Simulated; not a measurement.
## Run times of several calculations on NaYF4

Cell: 18 atoms, space group P-6, a = 5.965 Å, b = 5.965 Å, c = 6.976 Å, α = 90.00°, β = 90.00°, γ = 120.00°.

All runs are DFT with the program on 1 thread of Intel Xeon Platinum 8488C (Sapphire Rapids) (x86_64; 2 cores open to the job, memory cap 2.5 GiB, no GPU), a shared host.

(1) Rank the runs by wall time, shortest first.
A. single point, PBE, 420 eV, 4×4×3 k-points, smearing 0.02 eV
B. single point, PBE with spin–orbit coupling, 420 eV, 4×4×3 k-points, smearing 0.02 eV
C. single point, r2SCAN, 500 eV, 4×4×3 k-points, smearing 0.02 eV

## Answers

(1) A (22 s, 0.54 GiB), C (40 s, 0.94 GiB), B (2.6 min, 1.4 GiB).
